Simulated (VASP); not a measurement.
A run of VASP 6.6.1 is set up as follows.

Contents of INCAR:

```
ALGO = Normal
EDIFF = 1E-7
ENCUT = 600
ISIF = 2
ISMEAR = 0
IVDW = 12
LASPH = T
LCHARG = T
LELF = T
LMIXTAU = T
LREAL = F
LWAVE = F
METAGGA = TPSS
NELM = 100
PREC = Accurate
SIGMA = 0.1
```

KPOINTS

```
k-points
0
Gamma
  8 8 8
```

The input POSCAR:

```
LuP
1.0
    0.0476520000      2.7236170000      2.7712440000
    2.7734300000      0.0023050000      2.8165910000
    2.7726910000      2.7682250000      0.0030440000
Lu P
1 1
Direct
    0.0000000000      0.0000000000      0.0000000000
    0.5000000000      0.5000000000      0.5000000000
```

Potentials or basis: VASP PAW PBE potentials, release 64 (Lu_3, P), 4f in core.

Launch:

```console
$ cat potpaw_PBE.64/Lu_3/POTCAR potpaw_PBE.64/P/POTCAR > POTCAR
$ mpirun -np 1 vasp_std > vasp.out
```

Estimate the dispersion energy per atom.

-0.601 eV.

Predict the pressure.

-4.4 GPa.

What does it give for the band gap on the k mesh?

None (metal or under the smearing width).

Stress tensor (GPa, compression positive):
```
-3.48 -0.80 -0.84
-0.80 -3.14  0.73
-0.84  0.73 -6.52
```

Caveat: the PAW data sets were made with another functional, which shifts forces and pressure a little; pairwise dispersion overbinds metals, which lowers pressure and volume. Spin-orbit coupling is left out, which matters for the levels of Lu.

The VASP run behind this (2 atoms in its input) needed 8.9 min of wall time on one MPI rank of Intel Xeon Platinum 8488C (Sapphire Rapids). The host was shared with other jobs, which can slow a run.
